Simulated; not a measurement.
Work and stress of cleavage in GeP$_{3}$

Computed with an electronic-structure code, DFT PBEsol, scalar-relativistic, plane waves, PAW. Cutoff 420 eV, Γ-centred 8×8×4 k-points, Gaussian smearing of 0.15 eV. No spin polarisation. Energies are free energies at this smearing, counted from the undisturbed cell; pressure is positive in compression.

Reference structure (relaxed at this level; with this scan's settings it stands at 0.1 GPa; it needn't be the usual structure):

```
Ge P
1.0
     3.51733   -2.03073   -3.18242
     0.00000    4.06146   -3.18242
     7.03465    4.06146    6.36484
Ge P
4 12
Direct
  0.73849 0.73849 0.88076
  0.73849 0.73849 0.38076
  0.26151 0.26151 0.11924
  0.26151 0.26151 0.61924
  0.74021 0.21726 0.14137
  0.74021 0.21726 0.64137
  0.21726 0.74021 0.14137
  0.21726 0.74021 0.64137
  0.21726 0.21726 0.87990
  0.21726 0.21726 0.37990
  0.25979 0.78274 0.85863
  0.25979 0.78274 0.35863
  0.78274 0.78274 0.12010
  0.78274 0.78274 0.62010
  0.78274 0.25979 0.85863
  0.78274 0.25979 0.35863
```

The cut lies on the cell's a–b face, a (1 0 1) plane (indices in the standard cell, whose axes needn't be the Cartesian ones shown) of area 26.56 Å², between layers 2.45 Å apart. Vector c is lengthened by d along the normal with the atoms' Cartesian places fixed: one unrelaxed cut a cell. The traction is positive where the two halves pull on each other.

| d (Å) | energy (J/m²) | traction (GPa) |
| --- | --- | --- |
| -0.30 | 0.49 | -40.7 |
| 0.00 | 0.00 | -0.2 |
| 0.25 | 0.15 | 9.9 |
| 0.50 | 0.43 | 11.8 |
| 0.75 | 0.71 | 10.5 |
| 1.00 | 0.94 | 8.3 |
| 1.50 | 1.25 | 4.3 |
| 2.00 | 1.40 | 1.9 |
| 3.00 | 1.49 | 0.3 |
| 4.50 | 1.50 | 0.0 |
| 6.00 | 1.50 | 0.0 |

Q: What are the work of separation and the cleavage stress, and do they fit the universal binding curve?

A: The energy levels off near W ≈ 1.50 J/m² (the traction is down to 0.0 GPa), the energy of the two unrelaxed faces, 0.75 J/m² each on average. The largest sampled traction is 11.8 GPa at d = 0.50 Å, and a parabola through it and its two neighbours peaks at σ_max ≈ 11.8 GPa, d ≈ 0.52 Å. The curve E = W[1 − (1 + d/ℓ)exp(−d/ℓ)] peaks in traction at d = ℓ with σ_max = W/(eℓ); with 1 J/m² per Å = 10 GPa this W and σ_max give ℓ = 0.47 Å. A parabola through that curve at the same three d peaks at 0.51 Å, against 0.52 Å here, a fair fit. Real crystals break at far lower stress, because cracks concentrate it, and on the plane of lowest W, which needn't be this one.

The cut is rigid; relaxing the faces lowers these energies and usually the stresses.

In a metal these slopes depend on the k mesh and the smearing.

Cost: 11 runs of about 12 core-minutes in all, on Intel Xeon Platinum 8581C (Emerald Rapids) (shared hosts).